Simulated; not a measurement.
## HBr on several surfaces: where does it stick?

Plane-wave DFT, PBE+D3(BJ), scalar-relativistic PAW potentials, cutoff 420 eV, no spin-orbit coupling; no spin polarisation. One HBr on the relaxed slab of each surface, relaxed from 2 to 3 starts; the lowest end is kept. E_ads counts from the clean slab and the free molecule, negative is bound, no zero-point or thermal terms.

| surface | area per molecule (Å²) | slab thickness (Å) |
| --- | --- | --- |
| ZrO₂ (Fm-3m)(110), top plane ZrO2 | 37 | 5.4 |
| ZrN (Fm-3m)(111), top plane Zr | 36 | 6.6 |
| W (Im-3m)(110), top plane W | 28 | 4.5 |

Q: Order the surfaces by binding, and say what becomes of the molecule.

A:
| surface | E_ads (eV) | ends as | lowest atom over the slab (Å) |
| --- | --- | --- | --- |
| ZrN (Fm-3m)(111), top plane Zr | -4.62 | Br + H | 1.14 |
| W (Im-3m)(110), top plane W | -3.18 | Br + H | 1.00 |
| ZrO₂ (Fm-3m)(110), top plane ZrO2 | -2.28 | Br + H | 0.85 |

Q: What does that mean for selective growth or etching at 500 K?

A: Where it came apart without a barrier in the relaxation, the energy is that of a reaction, and the way back is recombination. The spread of 2.34 eV between the strongest and the weakest surface is 54 k_BT, which favours ZrN (Fm-3m)(111), top plane Zr. Selectivity in a process also hangs on barriers, coverage, defects and the groups that really cover the surface; few starts were tried, so lower ends can exist.

Spin-orbit coupling, left out, matters for the members with heavy elements. Slabs are thin, meshes coarse (errors of a tenth or two of an eV), and their faces ideal or simply closed, not reconstructed as in a reactor.

Cost: about 180 core-minutes for the runs cited, on AMD EPYC 9R45 (Zen 5), Intel Xeon Platinum 8259CL (Skylake/Cascade Lake), Intel Xeon 6975P-C (Granite Rapids) (shared hosts).